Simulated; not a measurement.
## Debugging a calculation of Co$_{3}$Sn$_{2}$

Intended: Co$_{3}$Sn$_{2}$, PBEsol, plane waves and PAW. The input:

```yaml
crystal:
  lattice:
    - [4.2229921449, 0.0, 0.0]
    - [-2.1114960725, 3.6572184775, 0.0]
    - [0.0, 0.0, 5.066854]
  atoms:
    - { symbol: Co, position: [0.0, 0.0, 0.746357], spin: 1.25 }
    - { symbol: Co, position: [0.0, 0.0, 0.253643], spin: 1.25 }
    - { symbol: Co, position: [0.6666666667, 0.3333333333, 0.0], spin: 0.55 }
    - { symbol: Sn, position: [0.6666666667, 0.3333333333, 0.5] }
    - { symbol: Sn, position: [0.3333333333, 0.6666666667, 0.0] }
basis:
  ecutwfc: 420
kpoints:
  mp_grid: { grid: [12, 12, 8] }
hamiltonian:
  xc: pbesol
scf:
  occupations: { method: fixed }
output:
  forces: true
  stress: true
  eigenvalues: true
  populations: true
magnetization:
  spin_polarized: true
```

Command:

```bash
dft run input.yaml --threads 1 --pin off --max-ram 2560MiB --backend cpu --events-out ev --progress --plain --runs-dir out
```

Output, shortened:

```text
Error: inconsistent input (scf.occupations.method, magnetization): a σ = 0 step fill (method: fixed, or a smearing width below the step floor) cannot realise an odd electron count (79) without a locked total moment — the per-k integer fill puts the same N_el/2 bands in each spin channel …
```

Task: Name the fault and the cure.

Result: The fault is fixed occupations on a metal. Without a lock, fixed occupations put as many bands into one spin channel as into the other, which a net moment or an odd electron count rules out, and in a metal no fixed count holds at every k-point. The cure is a smearing.

Fix (which also takes the starting moments of the reference run):

```diff
 crystal:
   atoms:
-    - { symbol: Co, position: [0.0, 0.0, 0.746357], spin: 1.25 }
-    - { symbol: Co, position: [0.0, 0.0, 0.253643], spin: 1.25 }
-    - { symbol: Co, position: [0.6666666667, 0.3333333333, 0.0], spin: 0.55 }
+    - { symbol: Co, position: [0.0, 0.0, 0.746357], spin: 1.28 }
+    - { symbol: Co, position: [0.0, 0.0, 0.253643], spin: 1.28 }
+    - { symbol: Co, position: [0.66666667, 0.33333333, 0.0], spin: 0.61 }
 scf:
-  occupations: { method: fixed }
+  occupations: { method: gaussian, width: 0.1 }
```

Result of the mended run: a pressure of -5.88 GPa, a largest force of 0.002 eV/Å, no gap, site moments (μB) Co +1.14 (×2), Co +0.50.

The mended run took 2.3 min on 1 thread of Intel(R) Xeon(R) Platinum 8259CL CPU @ 2.50GHz (Skylake/Cascade Lake), on a shared host, peak memory 0.78 GiB.